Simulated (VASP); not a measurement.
# MgO2 (Pa-3) in VASP: notebook, part 2 of 2

VASP 6.6.1. Earlier steps stand in the parts before.

## (3) Relaxation of cell and atoms, PW91

Contents of INCAR:

```
SYSTEM = MgO2
PREC     = Accurate       ! precision mode
ENCUT    = 600            ! plane-wave cutoff, eV
EDIFF    = 1E-7           ! SCF threshold, eV
ISMEAR   = -1             ! smearing method
SIGMA    = 0.05           ! smearing width, eV
LREAL    = .False.        ! projectors in reciprocal space
LASPH    = .True.         ! aspherical terms in the spheres
NELM     = 100            ! most SCF steps
ALGO     = Normal         ! electronic algorithm
ISIF     = 3              ! what is computed and relaxed
LWAVE    = .False.        ! write WAVECAR
LCHARG   = .False.        ! write CHGCAR
GGA      = 91             ! functional
IBRION   = 2              ! ionic algorithm
NSW      = 40             ! ionic steps
EDIFFG   = -0.02          ! ionic threshold
```

Contents of KPOINTS:

```
Automatic mesh
0
Gamma
  6 6 6
  0 0 0
```

Contents of POSCAR:

```
MgO2
1.0
    4.8286124700      0.0000000000      0.0000000000
    0.0000000000      4.8286124700      0.0000000000
    0.0000000000      0.0000000000      4.8286124700
Mg O
4 8
Direct
    0.0000000000      0.0000000000      0.0000000000
    0.5000000000      0.0000000000      0.5000000000
    0.5000000000      0.5000000000      0.0000000000
    0.0000000000      0.5000000000      0.5000000000
    0.5894244400      0.9105755600      0.0894244400
    0.9105755600      0.0894244400      0.5894244400
    0.0894244400      0.5894244400      0.9105755600
    0.4105755600      0.4105755600      0.4105755600
    0.5894244400      0.5894244400      0.5894244400
    0.9105755600      0.4105755600      0.0894244400
    0.0894244400      0.9105755600      0.4105755600
    0.4105755600      0.0894244400      0.9105755600
```

Potentials or basis: VASP PAW PBE potentials, release 64 (Mg, O).

Started as:

```
cat potpaw_PBE.64/Mg/POTCAR potpaw_PBE.64/O/POTCAR > POTCAR
mpirun -np 1 vasp_std > vasp.out
```

OUTCAR:

```text
SYSTEM = MgO2
   PREC = Accurate
   ENCUT = 600
   EDIFF = 1E-7
   ISMEAR = -1
   LREAL = .False.
   LASPH = .True.
   NELM = 100
   ISIF = 3
   GGA = 91
   IBRION = 2
   NSW = 40
   EDIFFG = -0.02

 ion  position               nearest neighbor table
   1  0.000  0.000  0.000-   5 2.07   6 2.07   7 2.07  10 2.07  11 2.07  12 2.07   2 3.41   3 3.41
                             4 3.41   2 3.41   4 3.41   3 3.41   4 3.41   4 3.41   2 3.41   3 3.41
   2  0.500  0.000  0.500-   5 2.07   6 2.07   8 2.07   9 2.07  11 2.07  12 2.07   1 3.41   3 3.41
                             4 3.41   1 3.41   3 3.41   3 3.41   4 3.41   3 3.41   1 3.41   4 3.41
   3  0.500  0.500  0.000-   5 2.07   7 2.07   8 2.07   9 2.07  10 2.07  12 2.07   1 3.41   2 3.41
                             4 3.41   2 3.41   4 3.41   1 3.41   2 3.41   2 3.41   1 3.41   4 3.41
   4  0.000  0.500  0.500-   6 2.07   7 2.07   8 2.07   9 2.07  10 2.07  11 2.07   1 3.41   2 3.41
                             3 3.41   1 3.41   3 3.41   1 3.41   2 3.41   1 3.41   2 3.41   3 3.41
   5  0.589  0.911  0.089-  12 1.50   2 2.07   3 2.07   1 2.07
   6  0.911  0.089  0.589-  11 1.50   2 2.07   4 2.07   1 2.07
   7  0.089  0.589  0.911-  10 1.50   3 2.07   4 2.07   1 2.07
   8  0.411  0.411  0.411-   9 1.50   3 2.07   4 2.07   2 2.07
   9  0.589  0.589  0.589-   8 1.50   3 2.07   4 2.07   2 2.07
  10  0.911  0.411  0.089-   7 1.50   3 2.07   4 2.07   1 2.07
  11  0.089  0.911  0.411-   6 1.50   2 2.07   4 2.07   1 2.07
  12  0.411  0.089  0.911-   5 1.50   2 2.07   3 2.07   1 2.07

  LATTYP: Found a simple cubic cell.
 ALAT       =     4.8286124700

  Lattice vectors:

 A1 = (   4.8286124700,   0.0000000000,   0.0000000000)
 A2 = (   0.0000000000,   4.8286124700,   0.0000000000)
 A3 = (   0.0000000000,   0.0000000000,   4.8286124700)

Analysis of symmetry for initial positions (statically):
=====================================================================
 Subroutine PRICEL returns:
 Original cell was already a primitive cell.

 Routine SETGRP: Setting up the symmetry group for a
 simple cubic supercell.

 Subroutine GETGRP returns: Found 24 space group operations
 (whereof  6 operations were pure point group operations)
 out of a pool of 48 trial point group operations.

The static configuration has the point symmetry S_6 .
 The point group associated with its full space group is T_h .

Analysis of symmetry for dynamics (positions and initial velocities):
=====================================================================
[... 150 lines left out ...]
     AMIX_MAG =   1.60;   BMIX_MAG =  1.00
  volume/ion in A,a.u.               =       9.38        63.31
  Fermi-wavevector in a.u.,A,eV,Ry     =   1.297125  2.451211 22.892254  1.682533
  Thomas-Fermi vector in A             =   2.428537
   LORBIT       =      0    0 simple, 1 ext, 2 COOP (PROOUT), +10 PAW based schemes
   GGA     = 91    functional components
   LHFCALC =     F    Hartree Fock is set to
   AEXX    =    0.0000 exact exchange contribution
   IVDW    =     0    specifies the selected vdW correction
   LEPSILON=     F    determine dielectric tensor
   LRPA    =     F    only Hartree local field effects (RPA)
 conjugate gradient relaxation of ions
 non-spin polarized calculation
  energy-cutoff  :      600.00
  volume of cell :      112.58
 maximum number of plane-waves:      3840
 NGX is ok and might be reduce to    40
   NGX = 19   NGY = 19   NGZ = 19

--------------------------------------- Ionic step        1  -------------------------------------------

 number of electron      55.9999988 magnetization

 Free energy of the ion-electron system (eV)
  ---------------------------------------------------
  ext. energy  EPLUGINS =         0.00000000
  ---------------------------------------------------
  free energy    TOTEN  =       -66.89025024 eV

  energy without entropy =      -66.89025024  energy(sigma->0) =      -66.89025024

------------------------ aborting loop because EDIFF is reached ----------------------------------------

  FORCE on cell =-STRESS in cart. coord.  units (eV):
  Direction    XX          YY          ZZ          XY          YZ          ZX
  --------------------------------------------------------------------------------------
  -------------------------------------------------------------------------------------
  Total        3.2940974      3.2940974      3.2940974      0.0000000      0.0000000      0.0000000
  in kB       46.8791759     46.8791759     46.8791759      0.0000000      0.0000000      0.0000000
  external PRESSURE =      46.8791759 kB  Pullay stress =       0.0000000 kB
[... 171 lines left out ...]
--------------------------------------- Ionic step        5  -------------------------------------------

 number of electron      55.9999960 magnetization

 Free energy of the ion-electron system (eV)
  ---------------------------------------------------
  ext. energy  EPLUGINS =         0.00000000
  ---------------------------------------------------
  free energy    TOTEN  =       -66.94192461 eV

  energy without entropy =      -66.94192461  energy(sigma->0) =      -66.94192461

 E-fermi :   3.7377     XC(G=0): -10.7004

 val. band max:        2.5960425418   @ k =   0.0000   0.0000   0.0000
 cond. band min:       6.4065338166   @ k =   0.3333   0.1667   0.1667
 fundamental gap:      3.8104912748
 Fermi energy:         3.7376660945

 k-point     1 :       0.0000    0.0000    0.0000
  band No.  band energies     occupation
      1     -18.2404      2.00000
      2     -17.4785      2.00000
      3     -17.4785      2.00000
      4     -17.4785      2.00000
      5     -12.0659      2.00000
      6     -12.0659      2.00000
[... 940 lines left out ...]
  FREE ENERGIE OF THE ION-ELECTRON SYSTEM (eV)
  ---------------------------------------------------
  free  energy   TOTEN  =       -66.9419246076 eV

  energy  without entropy=      -66.9419246076  energy(sigma->0) =      -66.94192461

 reached required accuracy - stopping structural energy minimisation
```

OSZICAR:

```text
N       E                     dE             d eps       ncg     rms          rms(c)
DAV:   1     0.376250168813E+03    0.37625E+03   -0.33056E+04  1712   0.169E+03
[... 49 lines left out ...]
DAV:   1    -0.669462938994E+02   -0.62639E-02   -0.55895E-01  1680   0.475E+00    0.540E-01
DAV:   2    -0.669421395750E+02    0.41543E-02   -0.24934E-02  1990   0.919E-01    0.175E-01
DAV:   3    -0.669419395679E+02    0.20001E-03   -0.19055E-03  1913   0.228E-01    0.588E-02
DAV:   4    -0.669419292480E+02    0.10320E-04   -0.24796E-04  1788   0.837E-02    0.308E-02
DAV:   5    -0.669419239550E+02    0.52930E-05   -0.43192E-05  1799   0.369E-02    0.379E-03
DAV:   6    -0.669419246513E+02   -0.69629E-06   -0.10258E-06  1802   0.679E-03    0.230E-03
DAV:   7    -0.669419246076E+02    0.43666E-07   -0.14108E-07  1150   0.213E-03
   5 F= -.66941925E+02 E0= -.66941925E+02  d E =-.642096E-02
```

CONTCAR:

```text
MgO2
   1.00000000000000
     4.8808363812776809    0.0000000000000000    0.0000000000000000
     0.0000000000000000    4.8808363812776809   -0.0000000000000000
    -0.0000000000000000    0.0000000000000000    4.8808363812776809
  Mg              O
     4     8
Direct
     0.0000000000000000    0.0000000000000000    0.0000000000000000
     0.5000000000000000    0.0000000000000000    0.5000000000000000
     0.5000000000000000    0.5000000000000000    0.0000000000000000
     0.0000000000000000    0.5000000000000000    0.5000000000000000
     0.5892035767850511    0.9107964232149489    0.0892035767850511
     0.9107964232149489    0.0892035767850511    0.5892035767850511
     0.0892035767850511    0.5892035767850511    0.9107964232149489
     0.4107964232149489    0.4107964232149489    0.4107964232149489
     0.5892035767850511    0.5892035767850511    0.5892035767850511
     0.9107964232149489    0.4107964232149489    0.0892035767850511
     0.0892035767850511    0.9107964232149489    0.4107964232149489
     0.4107964232149489    0.0892035767850511    0.9107964232149489

  0.00000000E+00  0.00000000E+00  0.00000000E+00
  0.00000000E+00  0.00000000E+00  0.00000000E+00
  0.00000000E+00  0.00000000E+00  0.00000000E+00
  0.00000000E+00  0.00000000E+00  0.00000000E+00
  0.00000000E+00  0.00000000E+00  0.00000000E+00
  0.00000000E+00  0.00000000E+00  0.00000000E+00
  0.00000000E+00  0.00000000E+00  0.00000000E+00
  0.00000000E+00  0.00000000E+00  0.00000000E+00
  0.00000000E+00  0.00000000E+00  0.00000000E+00
  0.00000000E+00  0.00000000E+00  0.00000000E+00
  0.00000000E+00  0.00000000E+00  0.00000000E+00
  0.00000000E+00  0.00000000E+00  0.00000000E+00
```

Run time: 11 min. Hardware: 1 thread of AMD EPYC 7R43 (Zen 3), shared host; peak memory 0.25 GiB.

Results:

* Free energy: -66.9419 eV
* Relaxed volume: 9.69 Å³/atom
* Relaxed cell: a = 4.881 Å, b = 4.881 Å, c = 4.881 Å, α = 90.00°, β = 90.00°, γ = 90.00°
* Space group after relaxing (to 0.05 Å): Pa-3 (No. 205)
* Energy gained by relaxing: 4.3 meV/atom
* Ionic steps: 5
* Pressure after relaxing: 0.0 GPa
* Band gap on the k mesh: 3.81 eV, indirect (least direct gap 3.92 eV)

Step by step:
| step | energy change (eV) | largest force (eV/Å) | pressure (GPa) | volume (Å³) |
| --- | --- | --- | --- | --- |
| 1 | 0.0000 | 0.1293 | 4.69 | 112.58 |
| 2 | -0.0348 | 0.3866 | -1.52 | 117.11 |
| 3 | -0.0453 | 0.2280 | 0.40 | 115.60 |
| 4 | -0.0498 | 0.1278 | -0.19 | 116.64 |
| 5 | -0.0517 | 0.0004 | 0.02 | 116.27 |

Final structure:
```yaml
crystal:
  lattice:
    - [4.88084, 0.00000, 0.00000]
    - [0.00000, 4.88084, 0.00000]
    - [0.00000, 0.00000, 4.88084]
  atoms:
    - { symbol: Mg, position: [0.00000, 0.00000, 0.00000] }
    - { symbol: Mg, position: [0.50000, 0.00000, 0.50000] }
    - { symbol: Mg, position: [0.50000, 0.50000, 0.00000] }
    - { symbol: Mg, position: [0.00000, 0.50000, 0.50000] }
    - { symbol: O, position: [0.58920, 0.91080, 0.08920] }
    - { symbol: O, position: [0.91080, 0.08920, 0.58920] }
    - { symbol: O, position: [0.08920, 0.58920, 0.91080] }
    - { symbol: O, position: [0.41080, 0.41080, 0.41080] }
    - { symbol: O, position: [0.58920, 0.58920, 0.58920] }
    - { symbol: O, position: [0.91080, 0.41080, 0.08920] }
    - { symbol: O, position: [0.08920, 0.91080, 0.41080] }
    - { symbol: O, position: [0.41080, 0.08920, 0.91080] }
```

Caveat: the PAW data sets were made with another functional, which shifts forces and pressure a little.

## (4) Relaxation of cell and atoms, AM05

Contents of INCAR:

```
ALGO = Fast ; EDIFF = 1E-6
EDIFFG = -0.01 ; ENCUT = 600
GGA = AM ; IBRION = 2
ISIF = 3 ; ISMEAR = -1
LASPH = T ; LCHARG = F
LREAL = F ; LWAVE = F
NELM = 80 ; NSW = 60
PREC = Accurate ; SIGMA = 0.05
```

Contents of KPOINTS:

```
k-points
0
Gamma
  6 6 6
```

POSCAR is that of step 3.

Started as:

```
cat potpaw_PBE.64/Mg/POTCAR potpaw_PBE.64/O/POTCAR > POTCAR
mpirun -np 1 vasp_std > vasp.out
```

It took 14 min on 1 thread of AMD EPYC 7R43 (Zen 3), shared host; peak memory 0.26 GiB.

It converged, with:

```
Free energy                            : -67.6738 eV
Relaxed volume                         : 9.48 Å³/atom
Relaxed cell                           : a = 4.846 Å, b = 4.846 Å, c = 4.846 Å, α = 90.00°, β = 90.00°, γ = 90.00°
Space group after relaxing (to 0.05 Å) : Pa-3 (No. 205)
Energy gained by relaxing              : 1.3 meV/atom
Ionic steps                            : 5
Pressure after relaxing                : 0.0 GPa
Band gap on the k mesh                 : 3.97 eV, indirect (least direct gap 4.09 eV)
```

The path:
| step | energy change (eV) | largest force (eV/Å) | pressure (GPa) | volume (Å³) |
| --- | --- | --- | --- | --- |
| 1 | 0.0000 | 0.3470 | 0.88 | 112.58 |
| 2 | -0.0007 | 0.4367 | 1.20 | 113.42 |
| 3 | -0.0133 | 0.0392 | 1.06 | 113.01 |
| 4 | -0.0155 | 0.0091 | -0.29 | 114.04 |
| 5 | -0.0157 | 0.0018 | 0.04 | 113.80 |

Final structure:
```
Mg O
1.0
     4.84593    0.00000    0.00000
     0.00000    4.84593    0.00000
     0.00000    0.00000    4.84593
Mg O
4 8
Direct
  0.00000 0.00000 0.00000
  0.50000 0.00000 0.50000
  0.50000 0.50000 0.00000
  0.00000 0.50000 0.50000
  0.58836 0.91164 0.08836
  0.91164 0.08836 0.58836
  0.08836 0.58836 0.91164
  0.41164 0.41164 0.41164
  0.58836 0.58836 0.58836
  0.91164 0.41164 0.08836
  0.08836 0.91164 0.41164
  0.41164 0.08836 0.91164
```

Levels at points of the mesh, in eV from the valence-band top:
```
           k point  band 25  band 26  band 27  band 28  band 29  band 30  band 31  band 32
(0.00, 0.00, 0.00)    -0.49    -0.49     0.00     0.00     4.63     4.63     4.63     4.64
(0.50, 0.00, 0.00)    -0.71    -0.71    -0.12    -0.12     4.03     4.03     4.49     4.49
(0.50, 0.50, 0.00)    -0.49    -0.49    -0.49    -0.49     4.25     4.25     4.25     4.25
(0.50, 0.50, 0.50)    -0.56    -0.56    -0.56    -0.56     4.56     4.56     4.56     4.56
```

Caveat: the PAW data sets were made with another functional, which shifts forces and pressure a little. Expect the measured gap to be larger: semilocal functionals such as AM05 lack the derivative discontinuity.

## (5) Single point, PBE

Contents of INCAR:

```
PREC = Accurate ; ENCUT = 520
EDIFF = 1E-6 ; ISMEAR = 0
SIGMA = 0.015 ; LREAL = False
LASPH = True ; NELM = 80
ALGO = Fast ; ISIF = 2
LWAVE = False ; LCHARG = False
GGA = PE ; NBANDS = 40
```

Contents of KPOINTS:

```
Automatic mesh
0
Gamma
  6 6 6
```

POSCAR is that of step 4.

Started as:

```
cat potpaw_PBE.64/Mg/POTCAR potpaw_PBE.64/O/POTCAR > POTCAR
mpirun -np 1 vasp_std > vasp.out
```

It took 1.7 min on 1 thread of Intel Xeon Platinum 8259CL at 2.50GHz (Skylake/Cascade Lake), shared host; peak memory 0.24 GiB.

It converged, with:

```yaml
Free_energy: -66.2059 eV
Pressure: 5.3 GPa
Largest_force: 0.086 eV/Å
Band_gap_on_the_k_mesh: 3.95 eV, indirect (least direct gap 4.08 eV)
```

Forces on the atoms (eV/Å):
```
Mg   0.000  0.000  0.000
Mg   0.000  0.000  0.000
Mg   0.000  0.000  0.000
Mg   0.000  0.000  0.000
O    0.050 -0.050  0.050
O   -0.050  0.050  0.050
O    0.050  0.050 -0.050
O   -0.050 -0.050 -0.050
O    0.050  0.050  0.050
O   -0.050 -0.050  0.050
O    0.050 -0.050 -0.050
O   -0.050  0.050 -0.050
```

Levels at points of the mesh, in eV from the valence-band top:
```
           k point  band 25  band 26  band 27  band 28  band 29  band 30  band 31  band 32
(0.00, 0.00, 0.00)    -0.49    -0.49     0.00     0.00     4.57     4.58     4.58     4.58
(0.50, 0.00, 0.00)    -0.71    -0.71    -0.12    -0.12     4.01     4.01     4.44     4.44
(0.50, 0.50, 0.00)    -0.49    -0.49    -0.49    -0.49     4.22     4.22     4.22     4.22
(0.50, 0.50, 0.50)    -0.56    -0.56    -0.56    -0.56     4.51     4.51     4.51     4.51
```

A k mesh can miss the band edges. PBE gaps usually lie below the measured ones, often by a third to a half.

## (6) The runs side by side

```tsv
task	level	cell	cutoff (eV)	smearing	gap on the mesh (eV)	pressure (GPa)	relaxed volume (Å³/atom)	largest force (eV/Å)
relaxation of cell and atoms	BLYP	relaxed	600	fermi-dirac 0.05 eV	3.68	0.1	9.93	0.01
relaxation of cell and atoms	PW91	relaxed	600	fermi-dirac 0.05 eV	3.81	0.0	9.69	-
relaxation of cell and atoms	AM05	relaxed	600	fermi-dirac 0.05 eV	3.97	0.0	9.48	-
single point	PBE	as given	520	gaussian 0.015 eV	3.95	5.3	-	0.09
```

Alike in all rows: potentials or basis VASP PAW PBE potentials, release 64 (Mg, O); no spin polarisation; k mesh 6 × 6 × 6.

Caveats: the PAW data sets were made with another functional, which shifts forces and pressure a little (some runs).

Absolute energies hang on the potentials; compare differences alone.
